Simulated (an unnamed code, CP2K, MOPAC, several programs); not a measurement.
Energy against volume for a 4-atom cell of KNaCl₂ (R-3m) from a materials database, at fixed shape and fractional coordinates, computed by several methods (PBE and r2SCAN, where shown, with plane waves in the unnamed code); the cell shown is that of r2SCAN. With free coordinates or axes held, a curve is too stiff, and on another method's shape its minimum isn't the method's own volume. The symmetry is R-3m (No. 166, trigonal); conventional cell a = 4.187 Å, c = 20.833 Å, 26.35 Å³ an atom. K has 6 Cl at 3.09 Å; Na has 6 Cl at 2.87 Å; Cl has 3 Na at 2.87 Å and 3 K at 3.09 Å. (Simulation; spin polarisation is off.) Energies count from each curve's lowest point; fits are third-order Birch-Murnaghan.

Space group R-3m:H (No. 166). a = 4.187 Å, b = 4.187 Å, c = 20.833 Å, α = 90.00°, β = 90.00°, γ = 120.00°
```csv
atom,site,symmetry,x,y,z
K,3b,-3m,0.3333,0.6667,0.1667
Na,3a,-3m,0.0000,0.0000,0.0000
Cl,6c,3m,0.6667,0.3333,0.0740
```

Task: PBE/SZV (CP2K), on the shape of the cell shown, gives
```tsv
V (Å³/atom)	E (meV/atom)
23.190	81.72
24.771	31.22
26.352	6.42
27.934	0.00
29.515	7.99
```
What equilibrium volume and bulk modulus follow?

Result: V₀ = 27.76 Å³ an atom and B₀ = 26 GPa.

PM7 (MOPAC), on the shape of the cell shown, as a cluster of 108 atoms at the zone centre:
```csv
V (Å³/atom),E (meV/atom)
23.190,300.84
24.771,151.37
26.352,57.39
27.934,7.08
29.515,0.00
```
The lowest point is an end point, so the minimum isn't bracketed.

Task: PBE, on the shape of its own relaxed cell, gives
```tsv
V (Å³/atom)	E (meV/atom)
25.888	6.76
26.714	1.58
27.540	0.00
28.366	1.45
29.193	5.45
```
What equilibrium volume and bulk modulus follow?

Result: V₀ = 27.53 Å³ an atom and B₀ = 20 GPa.

light PBE (260 eV, its own mesh), on the shape of the cell shown:
```
V (Å³/atom)  E (meV/atom)
     24.244         30.39
     25.298         13.52
     26.352          4.77
     27.407          0.00
     28.461          3.05
     29.515          9.23
```
The points scatter about a smooth fit, as a low cutoff and a light mesh can make them, so no fit is quoted.

Task: PBE/DZVP (CP2K), on the shape of the cell shown, gives
```tsv
V (Å³/atom)	E (meV/atom)
23.190	64.90
24.771	24.37
26.352	4.69
27.934	0.00
29.515	7.19
```
What equilibrium volume and bulk modulus follow?

Result: V₀ = 27.69 Å³ an atom and B₀ = 21 GPa.

Wall-clock times, where recorded: PBE single point in the unnamed code (11 runs, 4 atoms), 0.5 to 1.7 s each on 2 threads. They ran on Arm Neoverse V2. The hosts were shared with other jobs. The unnamed code was a development build.
